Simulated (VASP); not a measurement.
Write the native input for VASP 6.6.1 that does the following.

- Task: single point
- Functional: PBE
- Potentials or basis: VASP PAW PBE potentials, release 64 (Lu, N)
- Cutoff: 520 eV
- k mesh: 10 × 10 × 10
- Occupations: fermi-dirac, width 0.05 eV
- Spin: no spin polarisation
- Further INCAR settings: ALGO = Normal; EDIFF = 1e-07; NBANDS = 22

The structure of LuN lies in POSCAR:

```
LuN
1.0
    0.0000000000      2.3830000000      2.3830000000
    2.3830000000      0.0000000000      2.3830000000
    2.3830000000      2.3830000000      0.0000000000
Lu N
1 1
Direct
    0.0000000000      0.0000000000      0.0000000000
    0.5000000000      0.5000000000      0.5000000000
```

The input as run:

INCAR

```
PREC     = Accurate       # precision mode
ENCUT    = 520            # plane-wave cutoff, eV
EDIFF    = 1E-7           # SCF threshold, eV
ISMEAR   = -1             # smearing method
SIGMA    = 0.05           # smearing width, eV
LREAL    = F              # projectors in reciprocal space
LASPH    = T              # aspherical terms in the spheres
NELM     = 100            # most SCF steps
ALGO     = Normal         # electronic algorithm
ISIF     = 2              # what is computed and relaxed
LWAVE    = F              # write WAVECAR
LCHARG   = F              # write CHGCAR
GGA      = PE             # functional
NBANDS   = 22             # bands
```

KPOINTS

```
Automatic mesh
0
Gamma
  10 10 10
```

Potentials or basis: VASP PAW PBE potentials, release 64 (Lu, N).

Launch:

```sh
$ cat potpaw_PBE.64/Lu/POTCAR potpaw_PBE.64/N/POTCAR > POTCAR
$ mpirun -np 1 vasp_std > vasp.out
```

Results of the run:

```
Pressure               : 0.5 GPa
Band gap on the k mesh : none (metal or under the smearing width)
```

Wall time 21 s on 1 thread of AMD EPYC 9R45 (Zen 5), on a shared host, peak memory 0.15 GiB.
